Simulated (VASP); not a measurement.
# Energy and pressure at two fixed cells: semilocal correlation left on beside the nonlocal term

The van der Waals functional takes its semilocal correlation from the LDA. With AGGAC = 1 the GGA's correlation is counted too.

Each of these inputs has this fault, where another one for the same material works. The last column compares the two results.

| Material | Functional | What happens |
|---|---|---|
| AlN, P1 (no. 1) | vdW-DF-cx | pressure -3.54 in place of 1.57 GPa; gap on the mesh 3.763 in place of 4.179 eV |
| C, R-3m (no. 166) | vdW-DF2 | pressure 4.09 in place of 15.05 GPa; gap on the mesh 3.731 in place of 4.145 eV |
| GaSb, R3m (no. 160) | vdW-DF | pressure 0.35 in place of 4.98 GPa; energy difference 2.2 in place of -22.0 meV/atom |
| BN, R3m (no. 160) | optPBE-vdW | pressure -5.41 in place of 3.34 GPa; gap on the mesh 3.808 in place of 4.404 eV |
| PbSe, R3m (no. 160) | rev-vdW-DF2 | pressure -4.72 in place of 1.09 GPa; energy difference 28.3 in place of -2.1 meV/atom |
| MgO, R3m (no. 160) | vdW-DF-cx | pressure -2.32 in place of 3.55 GPa; gap on the mesh 4.496 in place of 4.963 eV |

The input for AlN that works:

INCAR:
```
  AGGAC = 0.0
  ALGO = Normal
  EDIFF = 1E-7
  ENCUT = 520
  GGA = CX
  GGA_COMPAT = F
  ISIF = 2
  ISMEAR = 0
  KPAR = 4
  LASPH = T
  LCHARG = F
  LREAL = F
  LUSE_VDW = T
  LWAVE = F
  NBANDS = 16
  NELM = 150
  PREC = Accurate
  SIGMA = 0.02
```

KPOINTS:
```
Automatic mesh
0
Gamma
  6 6 4
  0 0 0
```

POSCAR.step1:
```
AlN
1.0
    3.1438237868      0.0000000000      0.0000000000
   -1.5719118934      2.7226312644      0.0000000000
    0.0000000000      0.0000000000      5.0303200392
Al N
2 2
Direct
    0.6666666700      0.3333333300      0.5000000000
    0.3333333300      0.6666666700      0.0000000000
    0.6666666700      0.3333333300      0.8800000000
    0.3418457600      0.6751790900      0.3885124300
```

POSCAR.step2:
```
AlN
1.0
    3.1130000000      0.0000000000      0.0000000000
   -1.5565000000      2.6959370820      0.0000000000
    0.0000000000      0.0000000000      4.9810000000
Al N
2 2
Direct
    0.6666666700      0.3333333300      0.5000000000
    0.3333333300      0.6666666700      0.0000000000
    0.6666666700      0.3333333300      0.8800000000
    0.3418457600      0.6751790900      0.3885124300
```

Commands (each step's output is kept before the next begins):
```
cat potpaw_PBE.64/Al/POTCAR potpaw_PBE.64/N/POTCAR > POTCAR
cp POSCAR.step1 POSCAR
mpirun -np 4 vasp_std > vasp.out
rm WAVECAR CHG
cp POSCAR.step2 POSCAR
mpirun -np 4 vasp_std > vasp.out
```

Changes against the working input:
```
(all steps)
- AGGAC = 0.0
+ AGGAC = 1.0
```

The working inputs serve as the yardstick here. Their own meshes and cutoffs needn't be converged.

Run times: 18 timed runs behind this (inputs of 2 to 4 atoms) took 38 s to 34 min of wall time each (median 71 s), on 4 MPI ranks of various Intel Xeon processors. Among them: rev-vdW-DF2 relaxation (2 atoms), 21 min; optPBE-vdW relaxation (2 atoms), 22 min; vdW-DF2 relaxation (2 atoms), 25 min; vdW-DF-cx relaxation (2 runs, 2 to 4 atoms), 24 to 34 min each; vdW-DF relaxation (2 atoms), 32 min. The times give a sense of scale, and aren't a controlled comparison. The hosts were shared with other jobs, which can slow a run.
